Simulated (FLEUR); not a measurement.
CuPd (Skaergaardite):

```xyz
2
Lattice="2.9880 0.0000 0.0000 0.0000 2.9880 0.0000 0.0000 0.0000 2.9880" Properties=species:S:1:pos:R:3 pbc="T T T"
Pd    1.4940    1.4940    1.4940
Cu    0.0000    0.0000    0.0000
```

```yaml
Program: FLEUR MaX-R8.1 (later development tree)
Task: single point
Functional: PBE
Potentials_or_basis: all-electron
Basis: FLAPW
Kmax: 4.85 1/bohr
k_mesh: 9 × 9 × 9
Occupations: fermi-dirac, width 0.05 eV
Spin: no spin polarisation
Gmax: 15 1/bohr
Muffin-tin_radii: Pd 2.37, Cu 2.02 bohr
lmax: Pd 10, Cu 8
Local_orbitals_a_species: Pd 5, Cu 5
Max_iterations: 60
Mixing_factor: 0.05
Mixer: Anderson
Mixer_history: 15
Density_convergence: 1e-05 me/bohr^3
```

On this cell: largest force zero by symmetry; band gap on the k mesh none (metal or under the smearing width).

The same run follows on a disturbed copy (atoms moved at random, drawn with an rms of 0.05 Å):

```
Pd Cu
1.0
     2.98800    0.00000    0.00000
     0.00000    2.98800    0.00000
     0.00000    0.00000    2.98800
Pd Cu
1 1
Direct
  0.49951 0.48933 0.50695
  0.98603 0.98765 0.99459
```

Problem. What changes?

Solution. The energy (extrapolated to zero smearing) moves by +5.2 meV/atom; largest force 0.381 eV/Å; band gap on the k mesh none (metal or under the smearing width).

Forces on the atoms (eV/Å):
```
Pd  -0.279 -0.035 -0.256
Cu   0.279  0.035  0.256
```

Run times: of two timed runs behind this (PBE single point; inputs of 2 atoms), the shorter took 76 s of wall time and the longer 32 min, on one thread of Arm Neoverse V1. Launch command: `inpgen -f crystal.txt -profile fastHighL; fleur_MPI`. The hosts were shared with other jobs, which can slow a run.
